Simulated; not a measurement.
ThB6: equation of state with PBE

ThB6:

```
CELL_PARAMETERS angstrom
4.09310 0.00000 0.00000
0.00000 4.09310 0.00000
0.00000 0.00000 4.09310
ATOMIC_POSITIONS crystal
Th 0.00000 0.00000 0.00000
B 0.50000 0.50000 0.80300
B 0.50000 0.50000 0.19700
B 0.50000 0.80300 0.50000
B 0.80300 0.50000 0.50000
B 0.50000 0.19700 0.50000
B 0.19700 0.50000 0.50000
```

```json
{
 "Program": "unnamed code",
 "Task": "equation of state",
 "Functional": "PBE",
 "Potentials or basis": "built-in PAW",
 "Cutoff": "420 eV",
 "Density cutoff": "1680 eV",
 "k mesh": "7 × 7 × 7",
 "Occupations": "fermi-dirac, width 0.05 eV",
 "Spin": "no spin polarisation"
}
```

```yaml
Equilibrium_volume: 9.91 Å³/atom
Bulk_modulus_at_fixed_shape_and_positions: 198 GPa
Pressure_derivative_of_the_bulk_modulus: 3.8
```

Energy against volume, from the lowest point:
```csv
volume (Å³/atom),energy (meV/atom)
9.404,17.06
9.600,5.97
9.796,0.46
9.992,0.00
10.188,4.17
10.384,12.53
```

All runs of the series together: 4.6 s on 4 threads of Arm Neoverse V1 (shared host).

Caveat: the cell was scaled at fixed shape and fractional positions, which overstates the stiffness of a crystal with free parameters, most of all of layers and chains.
